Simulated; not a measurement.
# Varying the input for InGaAs2

The reference input for the program (plane-wave DFT with PAW):

```yaml
crystal:
  lattice:
    - [4.2250012014, 0.0, 0.0]
    - [0.0, 4.2250012014, 0.0]
    - [0.0, 0.0, 5.962148]
  atoms:
    - { symbol: In, position: [0.0, 0.0, 0.5] }
    - { symbol: Ga, position: [0.5, 0.5, 0.0] }
    - { symbol: As, position: [0.5, 0.0, 0.768475] }
    - { symbol: As, position: [0.0, 0.5, 0.231525] }
basis:
  ecutwfc: 420
kpoints:
  mp_grid: { grid: [4, 4, 4] }
hamiltonian:
  xc: pbe
scf:
  occupations: { method: gaussian, width: 0.1 }
output:
  forces: true
  stress: true
  eigenvalues: true
```

Command:

```bash
dft run input.yaml --threads 1 --pin off --max-ram 1331MiB --backend cpu --events-out ev --progress --plain --runs-dir out
```

The run converges in 7 SCF iterations on 18 irreducible k-points: pressure 0.18 GPa, largest force 0.080 eV/Å, no gap.

The inputs are trials, many of them unsound on purpose. Their numbers show the effect of the settings and aren't properties of the material. Each trial's input is given as a difference from the reference's; energies are extrapolated to zero smearing where there is one, and pressure is positive in compression.

Problem. Trial 1:

```diff
 basis:
-  ecutwfc: 420
+  ecutwfc: "41 Ry"
 kpoints:
-  mp_grid: { grid: [4, 4, 4] }
+  mp_grid: { grid: [1, 1, 1] }
 hamiltonian:
+  dispersion: d3bj
+magnetization:
+  spin_polarized: true
+  initial_magnetization: 6.0
```

What happens?

Solution. The run converges in 31 SCF iterations on 1 irreducible k-point: pressure 28.46 GPa, largest force 2.380 eV/Å, cell moment 2.00 μB.

Problem. Trial 2:

```diff
 basis:
-  ecutwfc: 420
+  ecutwfc: -300
 kpoints:
-  mp_grid: { grid: [4, 4, 4] }
+  mp_grid: { grid: [1, 1, 1] }
 scf:
-  occupations: { method: gaussian, width: 0.1 }
+  occupations: { method: fermi_dirac, width: "600 K" }
+  mixing: { algorithm: msr1, ndim: 3, preconditioner: none }
+  initial_density: { chi_scale: 0, normalization: atom }
+  max_iter: 91
```

What does the program give?

Solution. The program refuses the input:

```text
Error: invalid value for `basis.ecutwfc`: must be finite and > 0; got -300 eV
```

Next try, with these keys changed back:

```diff
 basis:
-  ecutwfc: -300
+  ecutwfc: 420
```

The run converges in 12 SCF iterations on 1 irreducible k-point: energy 2.95 eV per atom above the reference, pressure 30.61 GPa, largest force 2.055 eV/Å, no gap.

Problem. Trial 3:

```diff
-basis:
-  ecutwfc: 420
+basis: {}
 scf:
+  lower_state_search: standard
+  max_iter: 90
+md:
+  timestep: 3.0
+  n_steps: 4
+  ensemble: npt
+  temperature: 2500
+  initial_velocities: maxwell_boltzmann
+  seed: 96
```

What happens?

Solution. The program refuses the input:

```text
Error: YAML parse error: error: line 27 column 13: unknown variant `npt`, expected one of nve, nve_milne, nvt_langevin, nvt_nose_hoover, npt_langevin
```

Next try, with these keys changed back:

```diff
-md:
-  timestep: 3.0
-  n_steps: 4
-  ensemble: npt
-  temperature: 2500
-  initial_velocities: maxwell_boltzmann
-  seed: 96
```

The run converges in 7 SCF iterations on 18 irreducible k-points: the reference's energy to 0.01 meV per atom, pressure 0.18 GPa, largest force 0.080 eV/Å, no gap.

Problem. Trial 4:

```diff
 basis:
-  ecutwfc: 420
+  ecutwfc: 270
 kpoints:
-  mp_grid: { grid: [4, 4, 4] }
+  mp_grid: { grid: [5, 3, 1] }
 scf:
-  occupations: { method: gaussian, width: 0.1 }
+  occupations: { method: methfessel_paxton, width: "0.02 Ry" }
+  mixing: { algorithm: broyden }
+  max_iter: 80
+relax:
+  adjacent_minimum: "off"
+  constraints: [{ sites: [0, 1, 2, 3] }]
```

How does this run end?

Solution. The program refuses the input:

```text
Error: invalid value for `relax.constraints`: every degree of freedom is frozen — there is nothing to relax (a `cell:` block would make this a fixed-fractional-coordinate cell relaxation)
```

Next try, with these keys changed back:

```diff
-relax:
-  adjacent_minimum: "off"
-  constraints: [{ sites: [0, 1, 2, 3] }]
```

The run converges in 7 SCF iterations on 6 irreducible k-points: energy 372 meV per atom above the reference, pressure 1.04 GPa, largest force 0.168 eV/Å, no gap. It warns that the cutoff lies under the recommended one, 420 eV for these potentials; that the mesh lowers the symmetry.

Problem. Trial 5:

```diff
 basis:
+  ecutrho_ratio: 5
 kpoints:
-  mp_grid: { grid: [4, 4, 4] }
+  mp_grid: { kspacing: 0.59 }
 scf:
-  occupations: { method: gaussian, width: 0.1 }
+  occupations: { method: tetrahedron_uncorrected }
```

What does the program give?

Solution. The run converges in 9 SCF iterations on 6 irreducible k-points: energy 49.1 meV per atom above the reference, pressure 0.94 GPa, largest force 0.179 eV/Å, no gap. It warns that the printed bands weren't solved further after the SCF.

Problem. Trial 6:

```diff
 basis:
+  ecutrho_ratio: 5
 kpoints:
-  mp_grid: { grid: [4, 4, 4] }
+  mp_grid: { grid: [1, 1, 1] }
 scf:
-  occupations: { method: gaussian, width: 0.1 }
+  occupations: { method: tetrahedron_uncorrected }
```

How does this run end?

Solution. The run converges in 41 SCF iterations on 1 irreducible k-point: energy 2.97 eV per atom above the reference, pressure 30.60 GPa, largest force 2.220 eV/Å, no gap. It warns that the tetrahedra were set aside for another filling of the bands.

Problem. Trial 7:

```diff
 basis:
-  ecutwfc: 420
+  ecutwfc: "27 Ry"
 kpoints:
-  mp_grid: { grid: [4, 4, 4] }
+  mp_grid: { grid: [1, 1, 1] }
 hamiltonian:
-  xc: pbe
+  xc: lda
+  dispersion: d3bj
 scf:
+  mixing: { ndim: 3, preconditioner: ldos, globalisation: backtrack }
+  initial_density: { chi_scale: 0, normalization: atom }
+  algorithm: direct_min
+  convergence: { dr2_threshold: "1e-2 eV" }
+  max_iter: 59
```

How does this run end?

Solution. The program refuses the input:

```text
Error: inconsistent input (scf.mixing.globalisation, scf.algorithm): step globalisation judges successive density-mixing steps, and none of the steps that a direct_min run makes by minimising; set globalisation: none, or use the default algorithm
```

Next try, with these keys changed back:

```diff
 scf:
-  mixing: { ndim: 3, preconditioner: ldos, globalisation: backtrack }
-  initial_density: { chi_scale: 0, normalization: atom }
```

The run converges in 4 SCF iterations on 1 irreducible k-point: pressure 24.10 GPa, largest force 2.194 eV/Å, no gap. It warns that the cutoff lies under the recommended one, 420 eV for these potentials; that the dispersion damping is borrowed from another functional; that the SCF threshold is loose for the forces; that not every printed level is settled; that the SCF threshold is loose for the stress.

Problem. Trial 8:

```diff
-basis:
-  ecutwfc: 420
+basis: {}
 kpoints:
-  mp_grid: { grid: [4, 4, 4] }
+  mp_grid: { grid: [4, 1, 5] }
 hamiltonian:
+  pseudopotentials: { kind: nc }
```

What does the program give?

Solution. The run converges in 8 SCF iterations on 9 irreducible k-points: at 1143 eV, the cutoff that these potentials take when none is typed, pressure 8.09 GPa, largest force 1.033 eV/Å. It warns that the mesh lowers the symmetry.